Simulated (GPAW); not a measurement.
# SnS2 (Berndtite-2T) in GPAW: the effect of dispersion correction

SnS2 (Berndtite-2T):

```
CELL_PARAMETERS angstrom
3.63900 0.00000 0.00000
-1.81950 3.15147 0.00000
0.00000 0.00000 5.86800
ATOMIC_POSITIONS crystal
Sn 0.00000 0.00000 0.00000
S 0.66667 0.33333 0.75000
S 0.33333 0.66667 0.25000
```

* Program: GPAW 26.7.0
* Functional: PBE
* Potentials or basis: GPAW PAW data sets (gpaw-data 1.2.1)
* Cutoff: 600 eV
* Basis: pw
* k mesh: 5 × 5 × 3
* Occupations: fermi-dirac, width 0.05 eV
* Spin: no spin polarisation
* Task of each run: elastic constants

The series moves dispersion correction from these settings.

```csv
dispersion correction,poisson ratio,c12 (GPa),bulk modulus hill (GPa),energy per atom (eV/atom),shear modulus hill (GPa),c33 (GPa)
none,0.224,25.19,16.22,-4.469,10.98,3.2
D3,0.2475,31.71,33.09,-4.645,20.09,27.57
D3(BJ),0.2436,32.96,36.08,-4.773,22.32,31.07
D4,?,?,?,?,?,?
D3(BJ)-ATM,0.2425,32.57,34.44,-4.757,21.41,28.25
D3(op),0.2424,33.93,36.39,-4.712,22.63,31.05
```

Problem. What does the run at D4 give?

Solution. Poisson ratio 0.2451; c12 (GPa) 33.53; bulk modulus hill (GPa) 36.6; energy per atom (eV/atom) -4.803; shear modulus hill (GPa) 22.48; c33 (GPa) 31.38.

Caveat: the k mesh is coarse (spacing up to 0.40 Å⁻¹), so the values aren't converged; this functional lacks dispersion, which binds the layers, so the pressure and a relaxed spacing across them are unreliable.

Run time: the GPAW run behind this (3 atoms in its input) needed 33 min of wall time on one thread of Intel Xeon 6975P-C (Granite Rapids). The host was shared, so the time is rough.
